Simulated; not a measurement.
# NaFeO2 (R-3m): notebook

The runs below take NaFeO2 through relaxation of cell and atoms, with revPBE+D3(BJ), revPBE+D4, BLYP+D3(BJ).

Program: an electronic-structure code. These are calculated values, not measurements. Logs are shortened: lines on timing, memory, paths and dates and some standing lists are left out, and cuts for length are marked.

**1. Starting point**

The structure is trigonal, space group R-3m (No. 166). The conventional cell has a = 3.018 Å, b = 3.018 Å, c = 16.011 Å, α = 90.00°, β = 90.00°, γ = 120.00°. Fe (site symmetry -3m) has 6 O at 2.06 Å as nearest neighbours. Around Na (site symmetry -3m) lie 6 O at 2.35 Å. O (site symmetry 3m) has 3 Fe at 2.06 Å and 3 Na at 2.35 Å as nearest neighbours.

The cell is a database's computed one.

**2. Relaxation of cell and atoms, revPBE+D3(BJ), collinear spin, ferromagnetic start**

input.yaml

```yaml
crystal:
  lattice:
    - [1.5090029946, 0.8712232851, 5.337054717]
    - [-1.5090029946, 0.8712232851, 5.337054717]
    - [0.0, -1.7424465703, 5.337054717]
  atoms:
    - { symbol: Fe, position: [0.5, 0.5, 0.5], spin: 3.0 }
    - { symbol: Na, position: [0.0, 0.0, 0.0] }
    - { symbol: O, position: [0.23486116, 0.23486116, 0.23486116] }
    - { symbol: O, position: [0.76513884, 0.76513884, 0.76513884] }
hamiltonian:
  xc: revpbe
  pseudopotentials: { kind: paw }
  dispersion: d3bj
magnetization:
  spin_polarized: true
kpoints:
  mp_grid: { grid: [10, 10, 10] }
scf:
  occupations: { method: fermi_dirac, width: 0.05 }
output:
  forces: true
  stress: true
  write_density: true
  write_potential: true
  elf: true
  volumetric_format: npy
relax:
  f_tol: 0.01
  max_steps: 40
  cell: { stress_tol: 0.05 }
```

Potentials or basis: built-in PAW.

The run is started by

```
> dft run input.yaml --threads 2 --pin off --max-ram 5632MiB --backend cpu --events-out ev --progress --plain --runs-dir out
```

Log:

```text
Warning: RAYON_NUM_THREADS=2 ignored (pool sized by the plan → 2); use --threads N
basis.fft_grid_basis auto: the FFT boxes are laid along the combinations [[1, -1, 0], [0, 1, 0], [0, -1, 1]] of the cell's own vectors, 3.018, 5.614 and 3.018 Å long. The dense box has 24×40×24 points. Along the cell's own vectors, as sized, it would have 40×40×40, 2.78 times as many. Of the 12 symmetry operations that the crystal satisfies within crystal.symmetry.tolerance (time reversal apart; of a slab, those that keep its plane) the dense box along the cell's own vectors carries 12, and the one as laid loses 8 of those. basis.fft_grid_basis: typed keeps the cell's own vectors: state it where this run's energies or levels are differenced outside the engine with another run's, or held beside a run that keeps those vectors. Those combinations have planes normal to reciprocal vector 3, as the cell's own vectors have. Each planar average written beside output.write_density, output.write_potential has a row for each plane of the box: 24. The volumetric files lie along those combinations, not along the cell's own vectors: a cube or XSF file states them, and fields.json those of NumPy files.
Engine: dft, aarch64-unknown-linux-gnu
Pseudopotentials: kind: paw
Pseudopotential: Fe, paw, valence charge 16, recommended cutoff 420 eV (normal), Fe.paw
Pseudopotential: Na, paw, valence charge 9, recommended cutoff 420 eV (normal), Na.paw
Pseudopotential: O, paw, valence charge 6, recommended cutoff 420 eV (normal), O.paw
Functional definition: revPBE
  parameter kappa = 1.245
  parameter beta = 0.06672455060314922
  exchange = pbe_x(kappa = kappa, mu = beta*pi^2/3)
  correlation = pbe_c(beta = beta)
Crystal: 4 atoms, lattice volume = 42.099 Å³
Basis set: ecut = 420 eV, 809 PW (Γ), FFT grids on a1−a2, a2, −a2+a3, exchange–correlation on 48×80×48 points (8 copies of the dense FFT grid, shifted against one another)
Bands: 24, of which v1, the nominal top of the filled ones, is band 19 counted from 1 (18 counted from 0)
Symmetry: 12 space group operations
Space group: R-3m (ITA 166), of the structure as read, at distance tolerance 3.5e-5 Å
Magnetic group: BNS 166.97 (UNI 1327), of the structure as read, at distance tolerance 3.5e-5 Å
k-points: 116 of 1000
Non-local potential: Fe, projectors of the file, l = 0: 3, l = 1: 2, l = 2: 3, l = 3: 1
Non-local potential: Na, projectors of the file, l = 0: 3, l = 1: 2, l = 2: 1
Non-local potential: O, projectors of the file, l = 0: 2, l = 1: 2, l = 2: 1
PAW form: soft (Blöchl's): semilocal exchange-correlation on the pseudo side does not see the compensation charge
PAW frozen core: Fe, regenerated for the run's functional, and the local potential with it (the file was generated under x = pbe(κ = 0.804, μ = 0.2195149727645171), c = pbe(β = 0.06672455060314922))
PAW frozen core: Na, regenerated for the run's functional, and the local potential with it (the file was generated under x = pbe(κ = 0.804, μ = 0.2195149727645171), c = pbe(β = 0.06672455060314922))
PAW frozen core: O, regenerated for the run's functional, and the local potential with it (the file was generated under x = pbe(κ = 0.804, μ = 0.2195149727645171), c = pbe(β = 0.06672455060314922))
PAW one-centre angular grid: Fe, 590 points (default); XC on 64 Gauss nodes
PAW one-centre angular grid: Na, 110 points (default); XC on 64 Gauss nodes
PAW one-centre angular grid: O, 110 points (default); XC on 64 Gauss nodes
Initial density: superposition of atomic densities (chi_scale 0.1, normalization cell, long waves kept (reshape's long-wave potential 0.11 eV rms))
Starting moments: Σ|m| = 3 μB on 1 of 4 sites
Initial wavefunctions: pseudopotential atomic-orbital guess
Functional: x = revpbe(κ = 1.245, μ = 0.2195149727645171), c = pbe(β = 0.06672455060314922)
SCF iter   1: F=—  HF=-7111.849154 eV  |F-HF|=—  |Δ(HF+E_count)|=         —  Δρ=7.62e-2 (↑7.62e-2 ↓4.96e-2)  dr2=3.85e0  dr2_m=3.58e-1  M=3.231 μB ∫|m|=3.232 μB  β_m=0.30  ethr=3.10e-3  ⟨swp⟩=5.4  Hψ=21164  notcnv=0
Mixer restart at iter 1: flushing history
preconditioner: auto → Kerker (q_TF=auto, 2.670 Å⁻¹)  [metal: Δε(μ)=0.003 eV  Ē_g=15.587 eV  σ=0.050 eV  W_gap=0.02  n_scr=16 (ndim 8)  ℏωp=29.7 eV  f_vac=0.000  D(μ)=4.68/eV (n_scr^D=60)]
spin=Collinear: Kerker preconditioning applied to the charge; magnetization (m = ρ↑ − ρ↓) channel mixes plain (no charge-response kernel on spin).
SCF iter   2: F=—  HF=-7111.609258 eV  |F-HF|=—  |Δ(HF+E_count)|=   2.40e-1  Δρ=4.15e-2 (↑4.15e-2 ↓3.32e-2)  dr2=1.07e0  dr2_m=2.65e-1  M=3.389 μB ∫|m|=3.389 μB  β_m=0.43  ethr=3.10e-3  ⟨swp⟩=3.1  Hψ=12599  notcnv=0  defer=104
SCF iter   3: F=—  HF=-7111.516513 eV  |F-HF|=—  |Δ(HF+E_count)|=   9.27e-2  Δρ=2.44e-2 (↑2.44e-2 ↓2.24e-2)  dr2=3.72e-1  dr2_m=1.56e-1  M=3.599 μB ∫|m|=3.601 μB  β_m=0.62  ethr=2.88e-3  ⟨swp⟩=2.0  Hψ=9370  notcnv=0  defer=109
SCF iter   4: F=—  HF=-7111.528675 eV  |F-HF|=—  |Δ(HF+E_count)|=   1.22e-2  Δρ=1.88e-2 (↑1.14e-2 ↓1.88e-2)  dr2=1.35e-1  dr2_m=7.32e-2  M=4.048 μB ∫|m|=4.052 μB  β_m=0.86  ethr=1.00e-3  ⟨swp⟩=3.1  Hψ=11514  notcnv=0  defer=109
SCF iter   5: F=—  HF=-7111.643522 eV  |F-HF|=—  |Δ(HF+E_count)|=         —  Δρ=2.06e-2 (↑2.06e-2 ↓2.00e-2)  dr2=7.67e-2  dr2_m=1.34e-1  M=4.874 μB ∫|m|=4.879 μB  β_m=0.86  ethr=3.64e-4  ⟨swp⟩=2.8  Hψ=11034  notcnv=0  defer=116
Mixer restart at iter 5: flushing history
[... 82 lines left out ...]
SCF iter   2: F=—  HF=-7111.649661 eV  |F-HF|=—  |Δ(HF+E_count)|=   4.44e-7  Δρ=3.85e-6 (↑3.85e-6 ↓2.70e-6)  dr2=1.23e-8  dr2_m=4.09e-10  M=4.945 μB ∫|m|=4.952 μB  β_m=0.38  ethr=5.58e-11  ⟨swp⟩=2.0  Hψ=9177  notcnv=0
SCF iter   3: F=—  HF=-7111.649661 eV  |F-HF|=—  |Δ(HF+E_count)|=   5.67e-9  Δρ=1.65e-6 (↑1.65e-6 ↓1.22e-6)  dr2=5.04e-10  dr2_m=2.70e-10  M=4.945 μB ∫|m|=4.952 μB  β_m=0.64  ethr=3.33e-11  ⟨swp⟩=2.0  Hψ=7855  notcnv=0
SCF iter   4: F=—  HF=-7111.649661 eV  |F-HF|=—  |Δ(HF+E_count)|=   6.57e-9  Δρ=3.56e-7 (↑3.15e-7 ↓3.56e-7)  dr2=1.75e-11  dr2_m=3.82e-11  M=4.945 μB ∫|m|=4.952 μB  β_m=0.71  ethr=1.36e-12  ⟨swp⟩=2.0  Hψ=8014  notcnv=0
SCF iter   5: F=—  HF=-7111.649661 eV  |F-HF|=—  |Δ(HF+E_count)|=  1.66e-10  Δρ=2.45e-7 (↑1.64e-7 ↓2.45e-7)  dr2=9.65e-12  dr2_m=1.51e-11  M=4.945 μB ∫|m|=4.952 μB  β_m=0.85  ethr=1.00e-12  ⟨swp⟩=1.0  Hψ=5568  notcnv=0
SCF iter   6: F=-7111.649661 eV  HF=-7111.649661 eV  |F-HF|=1.55e-11  |Δ(HF+E_count)|=  6.28e-11  Δρ=7.44e-8 (↑7.44e-8 ↓5.91e-8)  dr2=1.83e-11  dr2_m=9.75e-14  M=4.945 μB ∫|m|=4.952 μB  ethr=1.00e-12  ⟨swp⟩=4.0  Hψ=23268  notcnv=0
SCF 7 converged in 6 iterations: F = -7111.649661 eV  dr2 = 1.83e-11
relax step   7: F+E_penalty+E_count = -7111.64966081 eV  Δ(F+E_penalty+E_count) = -1.297e-4 eV  max|allowed force component| = 9.702e-5 eV/Å  Δτ_max = 0.0000 Å  P = +0.007 GPa  Ω = 42.928 Å³  stress off target by 8.23e-3 GPa  SCF on the basis re-selected at this cell (its energy is not comparable with the rows above)  (6 SCF iters)
basis re-selected at this cell: Δ(F+E_penalty+E_count) = -1.297e-4 eV, ΔP = +0.003 GPa vs the last step (what re-selecting the basis moved, of the pressure what is left beyond the Pulay correction that the steps carried, after the strain that the cell walked since its last selection, with what the two solves' SCF thresholds leave and, on support functions, any second-order correction that the steps lacked; it is no measure of the basis error at this ecutwfc). This SCF's stress stands 8.23e-3 GPa from its target on what of the cell is left free (relax.cell.stress_tol is 5.00e-2 GPa) and its largest allowed force component is 9.70e-5 eV/Å (relax.f_tol is 1.00e-2 eV/Å): within both
SCF converged after 6 iterations
Magnetization: 4.9446 μB (20.9723 up, 16.0277 down)
Absolute magnetization: 4.9518 μB (∫|ρ↑−ρ↓|, with the PAW one-centre terms)
Spin contamination: 0.0071 ħ² per cell (⟨S²⟩ above its minimum at these occupations)
Per-site moments (μB) at R_I (Å): [(3.8233097177921014, 0.8549851475344789), (0.00892691087659634, 0.9743114304496541), (0.37445804985164977, 0.8549851475344791), (0.3744580498516495, 0.8549851475344789)]
Free energy (F): -7111.649661 eV
Harris-Foulkes:  -7111.649661 eV  (|F-HF|=1.55e-11)
Internal energy: -7111.642090 eV  (E = F + TS)
E sigma→0 (E₀):  -7111.645876 eV
Entropy (-TS):   -0.007570 eV (-1.893 meV/atom)
Fermi energy:    9.407156 eV
--- Per-component energies (eV) ---
  E_band       = -523.686317
  E_kinetic    = 808.119166
  E_local      = -4524.919814  (includes V_loc(G=0)·N_el)
  E_nonlocal   = 436.786579
  E_hartree    = 1775.810463
  E_xc         = -303.115257
  E_vxc        = -387.424602  (∫ρ·V_xc dr)
  E_paw        = -1953.632687  (= ΣΔE_a)
  E_vpaw       = -407.873802  (= ΣTr[D̂ρ^β])
  E_aug_tail   = 0.005425  (compensation charges beyond the density's cutoff)
  E_ewald      = -3349.077402
  E_disp       = -1.535263  (pairwise vdW)
  E_core_change = -0.083299  (= ΣΔE_core)
  E_smearing   = -0.007570  (= −TS)
  E_closure    = -0.000000  (closes the sum)
  Σ components = -7111.649661   (vs F -7111.649661, Δ=0.00e0)
--- Forces (eV/Å), atoms counted from 1 ---
  atom   1  Fe     0.00000000     0.00000000    -0.00000000
  atom   2  Na     0.00000000     0.00000000     0.00000000
  atom   3  O      0.00000000     0.00000000    -0.00009702
  atom   4  O      0.00000000    -0.00000000     0.00009702
  max |Σ_I F_I| component: 8.67e-19 eV/Å
--- Stress (GPa, compression-positive) ---
        0.006619       0.000000       0.000000
        0.000000       0.006619      -0.000000
        0.000000      -0.000000       0.008235
  P = ⅓ Tr σ = 0.0072 GPa (0.072 kbar)
--- Band table (eV; the first three rows and the last of 232) ---
  k-point 0 ↑: bands = ["-81.5054", "-47.4598", "-47.4175", "-47.4175", "-41.3212", "-13.1763", "-13.0479", "-13.0479", "-9.6006", "-8.3178", "2.7858", "3.6398", "3.6398", "5.3114", "5.3114", "6.5029", "7.2098", "7.4135", "7.4135", "9.3583", "9.3583", "12.4850", "16.2794", "18.4973"]
  k-point 1 ↑: bands = ["-81.5050", "-47.4593", "-47.4213", "-47.4185", "-41.3193", "-13.1664", "-13.0733", "-13.0523", "-9.5074", "-8.3212", "2.9213", "3.5920", "3.7013", "5.1804", "5.2331", "6.3571", "7.1905", "7.2953", "7.4227", "9.0699", "9.3080", "12.9932", "16.7070", "18.5729"]
  k-point 2 ↑: bands = ["-81.5041", "-47.4579", "-47.4312", "-47.4209", "-41.3142", "-13.1441", "-13.1336", "-13.0639", "-9.2591", "-8.3277", "3.2373", "3.5606", "3.8468", "4.6678", "5.0986", "6.0545", "6.9936", "7.2793", "7.3528", "8.5272", "9.2225", "14.1637", "17.6079", "18.8242"]
  k-point 115 ↓: bands = ["-76.7199", "-42.7721", "-42.7160", "-42.7160", "-41.3139", "-13.1712", "-13.0409", "-13.0409", "-8.7721", "-7.9111", "4.6372", "5.7709", "5.7709", "6.6066", "8.0002", "8.0002", "9.6269", "9.6269", "10.2665", "12.0306", "12.0306", "15.2549", "15.3571", "18.8412"]
--- Relaxed structure (5 steps of the walk, 5 accepted, 2 SCFs on fresh bases) ---
  F+E_penalty+E_count = -7111.64966081 eV   max|allowed force component| = 9.702e-5 eV/Å   (the final SCF, on the basis selected at the relaxed cell)
  cell:  # Å, volume = 42.9280 Å³
    - [1.5170041939842325, 0.8758427797417716, 5.3848873049955595]
    - [-1.5170041939842325, 0.8758427797417716, 5.3848873049955595]
    - [3.898739661628323e-34, -1.751685559533991, 5.384887304987354]
  atoms:
    - { symbol: Fe, position: [0.5, 0.5, 0.5000000000000001] }
    - { symbol: Na, position: [1.8621731351263067e-20, 1.8621731351263052e-20, 1.862173134987983e-20] }
    - { symbol: O, position: [0.23525319844211873, 0.23525319844211873, 0.23525319844211878] }
    - { symbol: O, position: [0.7647468015578813, 0.7647468015578813, 0.7647468015578814] }
```

Wall time 57 s (2 threads of Arm Neoverse V1, shared host); peak memory 0.49 GiB.

What came out:

| Item | Value |
| --- | --- |
| Free energy | -7111.6497 eV |
| Relaxed volume | 10.73 Å³/atom |
| Relaxed cell | a = 5.663 Å, b = 5.663 Å, c = 5.663 Å, α = 31.08°, β = 31.08°, γ = 31.08° |
| Space group after relaxing (to 0.05 Å) | R-3m (No. 166) |
| Energy gained by relaxing | 2.4 meV/atom |
| Ionic steps | 7 |
| Pressure after relaxing | 0.0 GPa |
| Band gap on the k mesh | none (metal or under the smearing width) |
| Net moment | 4.94 μB per cell |
| Absolute moment | 4.95 μB per cell |
| Site moments | Fe +3.82; Na +0.01; O +0.37 μB |

The path:
```tsv
step	energy change (eV)	largest force (eV/Å)	volume (Å³)
1	0.0000	0.2419	42.10
2	-0.0061	0.0746	42.51
3	-0.0065	0.0036	42.88
4	-0.0065	0.0010	42.89
5	-0.0094	0.0015	42.89
6	-0.0093	0.0001	42.93
7	-0.0094	0.0001	42.93
```

Final structure:
```
Fe Na O
1.0
     1.51700    0.87584    5.38489
    -1.51700    0.87584    5.38489
     0.00000   -1.75169    5.38489
Fe Na O
1 1 2
Direct
  0.50000 0.50000 0.50000
  0.00000 0.00000 0.00000
  0.23525 0.23525 0.23525
  0.76475 0.76475 0.76475
```

Levels at points of the mesh, in eV from the Fermi level:
Spin up:
```
              k point  band 19  band 20  band 21  band 22  band 23  band 24
   (0.00, 0.00, 0.00)    -1.99    -0.05    -0.05     3.08     6.87     9.09
  (0.00, 0.00, -0.50)    -2.98    -0.68    -0.15     8.37     8.45     9.49
 (0.00, -0.50, -0.50)    -3.01    -0.47    -0.14     6.92     8.79     9.48
(-0.50, -0.50, -0.50)    -2.06     0.00     0.00     5.02     5.41     9.01
```
Spin down:
```csv
k point,band 14,band 15,band 16,band 17,band 18,band 19
"(0.00, 0.00, 0.00)",-1.57,-1.34,-1.34,0.22,0.22,0.82
"(0.00, 0.00, -0.50)",-3.42,-2.69,-2.47,0.09,0.84,1.01
"(0.00, -0.50, -0.50)",-3.17,-2.48,-2.40,-0.03,0.84,1.00
"(-0.50, -0.50, -0.50)",-2.80,-1.41,-1.41,0.22,0.22,0.86
```

Caveat: the plane-wave basis is chosen anew once the cell has moved, so the energies of steps on either side of that aren't comparable; the pressure holds a Pulay correction of +0.5 GPa for the finite cutoff; a cell with one magnetic atom can't hold antiferromagnetic order, which such compounds often take; semilocal functionals often make such compounds metallic where correlation or magnetic order opens a gap, which also shifts bond lengths; pairwise dispersion overbinds metals, which lowers pressure and volume; the PAW data sets come from PBE, with cores solved anew for the run's functional, which leaves a small shift of forces and pressure. With open d or f shells a metallic result of revPBE can be an artefact of self-interaction; +U or a hybrid may open a gap.

**3. Relaxation of cell and atoms, revPBE+D4, collinear spin, ferromagnetic start**

input.yaml, as its differences from that of step 2:

```diff
@@ -13,3 +13,3 @@
   pseudopotentials: { kind: paw }
-  dispersion: d3bj
+  dispersion: d4
 magnetization:
@@ -23,6 +23,2 @@
   stress: true
-  write_density: true
-  write_potential: true
-  elf: true
-  volumetric_format: npy
 relax:
```

Potentials or basis: built-in PAW.

The run is started by

```
> dft run input.yaml --threads 2 --pin off --max-ram 5632MiB --backend cpu --events-out ev --progress --plain --runs-dir out
```

Log:

```text
Warning: RAYON_NUM_THREADS=2 ignored (pool sized by the plan → 2); use --threads N
basis.fft_grid_basis auto: the FFT boxes are laid along the combinations [[1, 0, -1], [0, 1, -1], [0, 0, 1]] of the cell's own vectors, 3.018, 3.018 and 5.614 Å long. The dense box has 24×24×40 points. Along the cell's own vectors, as sized, it would have 40×40×40, 2.78 times as many. Of the 12 symmetry operations that the crystal satisfies within crystal.symmetry.tolerance (time reversal apart; of a slab, those that keep its plane) the dense box along the cell's own vectors carries 12, and the one as laid loses 8 of those. basis.fft_grid_basis: typed keeps the cell's own vectors: state it where this run's energies or levels are differenced outside the engine with another run's, or held beside a run that keeps those vectors.
[... 10 set-up lines as earlier in the session ...]
Crystal: 4 atoms, lattice volume = 42.099 Å³
Basis set: ecut = 420 eV, 809 PW (Γ), FFT grids on a1−a3, a2−a3, a3, exchange–correlation on 48×48×80 points (8 copies of the dense FFT grid, shifted against one another)
Bands: 24, of which v1, the nominal top of the filled ones, is band 19 counted from 1 (18 counted from 0)
[... 2 set-up lines as earlier in the session ...]
Magnetic group: BNS 166.97 (UNI 1327), of the structure as read, at distance tolerance 3.5e-5 Å
k-points: 116 of 1000
[... 6 set-up lines as earlier in the session ...]
[... 137 lines left out ...]
  E_paw        = -1953.592739  (= ΣΔE_a)
  E_vpaw       = -407.876180  (= ΣTr[D̂ρ^β])
  E_aug_tail   = 0.005233  (compensation charges beyond the density's cutoff)
  E_ewald      = -3324.186470
  E_disp       = -1.102988  (pairwise vdW)
  E_core_change = -0.083299  (= ΣΔE_core)
  E_smearing   = -0.006646  (= −TS)
  E_closure    = -0.000000  (closes the sum)
  Σ components = -7111.238462   (vs F -7111.238462, Δ=0.00e0)
--- Forces (eV/Å), atoms counted from 1 ---
  atom   1  Fe    -0.00000000     0.00000000     0.00000000
  atom   2  Na    -0.00000000     0.00000000    -0.00000000
  atom   3  O      0.00000000    -0.00000000     0.00044498
  atom   4  O      0.00000000     0.00000000    -0.00044498
  max |Σ_I F_I| component: 5.78e-19 eV/Å
--- Stress (GPa, compression-positive) ---
        0.007644       0.000000       0.000000
        0.000000       0.007644      -0.000000
        0.000000      -0.000000       0.010638
  P = ⅓ Tr σ = 0.0086 GPa (0.086 kbar)
--- Relaxed structure (6 steps of the walk, 6 accepted, 2 SCFs on fresh bases) ---
  F+E_penalty+E_count = -7111.23846158 eV   max|allowed force component| = 4.450e-4 eV/Å   (the final SCF, on the basis selected at the relaxed cell)
  cell:  # Å, volume = 43.6244 Å³
    - [1.5228749970742814, 0.8792322894860293, 5.430125799158601]
    - [-1.5228749970742814, 0.8792322894860293, 5.430125799158601]
    - [-1.9293245449802686e-34, -1.7584645790229305, 5.430125799150365]
  atoms:
    - { symbol: Fe, position: [0.49999999999999994, 0.49999999999999994, 0.49999999999999994] }
    - { symbol: Na, position: [-6.983149256504109e-21, -6.983149256504109e-21, -6.983149256643272e-21] }
    - { symbol: O, position: [0.23474654027231204, 0.23474654027231204, 0.23474654027231207] }
    - { symbol: O, position: [0.7652534597276878, 0.7652534597276878, 0.7652534597276879] }
```

Wall time 57 s (2 threads of Arm Neoverse V1, shared host); peak memory 0.48 GiB.

What came out:

* Free energy: -7111.2385 eV
* Relaxed volume: 10.91 Å³/atom
* Relaxed cell: a = 5.708 Å, b = 5.708 Å, c = 5.708 Å, α = 30.95°, β = 30.95°, γ = 30.95°
* Space group after relaxing (to 0.05 Å): R-3m (No. 166)
* Energy gained by relaxing: 5.5 meV/atom
* Ionic steps: 8
* Pressure after relaxing: 0.0 GPa
* Net moment: 4.95 μB per cell
* Absolute moment: 4.96 μB per cell
* Site moments: Fe +3.83; Na +0.01; O +0.38 μB

Step by step:
```csv
step,energy change (eV),largest force (eV/Å),volume (Å³)
1,0.0000,0.2316,42.10
2,-0.0142,0.0649,42.83
3,-0.0164,0.0026,43.53
4,-0.0164,0.0014,43.54
5,-0.0220,0.0025,43.54
6,-0.0217,0.0222,43.64
7,-0.0218,0.0005,43.62
8,-0.0221,0.0004,43.62
```

Final structure:
```cif
data_structure
_symmetry_space_group_name_H-M 'P 1'
_symmetry_Int_Tables_number 1
_cell_length_a 5.7078
_cell_length_b 5.7078
_cell_length_c 5.7078
_cell_angle_alpha 30.949
_cell_angle_beta 30.949
_cell_angle_gamma 30.949
_cell_volume 43.62
loop_
_atom_site_label
_atom_site_type_symbol
_atom_site_fract_x
_atom_site_fract_y
_atom_site_fract_z
_atom_site_occupancy
Fe1 Fe 0.50000 0.50000 0.50000 1
Na1 Na 0.00000 0.00000 0.00000 1
O1 O 0.23475 0.23475 0.23475 1
O2 O 0.76525 0.76525 0.76525 1
```

Caveat: the plane-wave basis is chosen anew once the cell has moved, so the energies of steps on either side of that aren't comparable; the pressure holds a Pulay correction of +0.5 GPa for the finite cutoff; a cell with one magnetic atom can't hold antiferromagnetic order, which such compounds often take; the PAW data sets come from PBE, with cores solved anew for the run's functional, which leaves a small shift of forces and pressure.

[end of part 1 of 2]
